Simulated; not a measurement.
Clean, relaxed (110) surface of InAs, space group F-43m (No. 216) (top face towards +c; atoms held fixed, by place in the list: 1, 2, 3, 4):

```yaml
crystal:
  lattice:
    - [4.30449, 0.00000, 0.00000]
    - [0.00000, 6.08747, 0.00000]
    - [0.00000, 0.00000, 23.45673]
  atoms:
    - { symbol: In, position: [0.50000, 0.50000, 0.36237] }
    - { symbol: As, position: [0.00000, 0.25000, 0.36237] }
    - { symbol: In, position: [0.00000, 0.00000, 0.45412] }
    - { symbol: As, position: [0.50000, 0.75000, 0.45412] }
    - { symbol: In, position: [0.50000, 0.50694, 0.55096] }
    - { symbol: As, position: [0.00000, 0.25896, 0.54561] }
    - { symbol: In, position: [0.00000, 0.93854, 0.61842] }
    - { symbol: As, position: [0.50000, 0.72539, 0.64829] }
```

Theory: DFT PBEsol, scalar-relativistic, plane waves, PAW. Cutoff 420 eV; k points 7×5×1 on the computed 8-atom cell (Γ-centred); Gaussian smearing, width 0.10 eV; no spin polarisation. The cell repeats along c with a dipole correction in the vacuum.

O (atom) is adsorbed on the top face, one adsorbate per 26.2 Å², and relaxed from 2 starting sites (fractions of a and b). The adsorption energy is E(slab + adsorbate) − E(slab) − E(free adsorbate, spin-polarised where open-shell). Heights count from the highest slab atom after relaxation. Δp counts per cell along +c. Bonded neighbours lie within 1.25 times the sum of covalent radii (1.35 for H) and, on that scale, within 12 % of the closest. With the adsorbate the cell is lengthened along c to keep the vacuum.

```tsv
start	ends at	E_ads (eV)	height (Å)	shortest contact	Δp (e·Å)
top (As) at (0.50, 0.73)	(0.50, 0.50), 1 bonded neighbour (As), largest slab move 0.5 Å	-4.02	1.03	O–As 1.67 Å	-0.170
hollow (As-As-In) at (0.00, 0.46), 1.0 Å under the top layer	(0.00, 0.50), 3 bonded neighbours (As and In), largest slab move 0.6 Å	-3.60	-2.59	O–As 1.83 Å	+0.014
```

Among the sites tried, the lowest end comes from the top (As) at (0.50, 0.73) start; other sites may lie lower.

Each end is the local minimum or symmetric point that its start leads to. The slab is only 6.5 Å thick, so the energies aren't converged with thickness.

The adsorbed runs have no spin polarisation, so weakly bound open-shell ends lie too high.

Wall times, where recorded: PBEsol cell relaxation (2 atoms), 39 s on one thread; PBEsol single point, 2.3 min on 4 threads; PBEsol relaxation (3 runs, 8 to 9 atoms), 26 s to 4.2 min each on 2 to 4 threads. They ran on various AMD EPYC and Intel Xeon processors (where recorded). Launch command of the longest: `dft run input.yaml --threads 2 --pin off --max-ram 5120MiB --backend cpu --events-out ev --progress --plain --runs-dir out`. This isn't a like-for-like benchmark. Some hosts were shared with other jobs. The program was a development build.
